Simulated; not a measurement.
Input and command of a plane-wave DFT calculation:

```yaml
crystal:
  lattice:
    - [8.467623073, 0.0, 0.0]
    - [-4.2338115365, 7.3331766909, 0.0]
    - [0.0, 0.0, 6.8817682735]
  atoms:
    - { symbol: Tl, position: [0.1666666667, 0.3333333333, 0.7650669031] }
    - { symbol: Tl, position: [0.1666666667, 0.8333333333, 0.7650669031] }
    - { symbol: Tl, position: [0.6666666667, 0.3333333333, 0.7650669031] }
    - { symbol: Tl, position: [0.6666666667, 0.8333333333, 0.7650669031] }
    - { symbol: Tl, position: [0.3333333333, 0.1666666667, 0.2349330972] }
    - { symbol: Tl, position: [0.3333333333, 0.6666666667, 0.2349330972] }
    - { symbol: Tl, position: [0.8333333333, 0.1666666667, 0.2349330972] }
    - { symbol: Tl, position: [0.8333333333, 0.6666666667, 0.2349330972] }
    - { symbol: S, position: [0.0, 0.0, 0.0] }
    - { symbol: S, position: [0.0, 0.5, 0.0] }
    - { symbol: S, position: [0.5, 0.0, 0.0] }
    - { symbol: S, position: [0.5, 0.5, 0.0] }
    - { symbol: Na, position: [0.0, 0.0, 0.5000000003] }
basis:
  ecutwfc: 420
kpoints:
  mp_grid: { grid: [6, 6, 6] }
hamiltonian:
  xc: pbe
  dispersion: d3bj
scf:
  occupations: { method: gaussian, width: 0.1 }
output:
  forces: true
  stress: true
  eigenvalues: true
relax:
  adjacent_minimum: "off"
  f_tol: 0.025
  max_steps: 60
  cell: { stress_tol: 0.12 }
```

```bash
dft run input.yaml --threads 2 --pin off --max-ram 5120MiB --backend cpu --events-out ev --progress --plain --runs-dir out
```

Processor: Arm Neoverse V2, 2 threads, on a host shared with other jobs.

Q: Estimate time, memory and problem size.

A: About 5.4 min on 2 threads of Arm Neoverse V2, on a shared host, peak memory 1.3 GiB. It solves 83 bands at 34 k points (the mesh reduced by the symmetry that the task leaves, which can be less than the crystal's) with about 7503 plane waves (on the last cell), in 59 SCF iterations over 9 ionic steps.
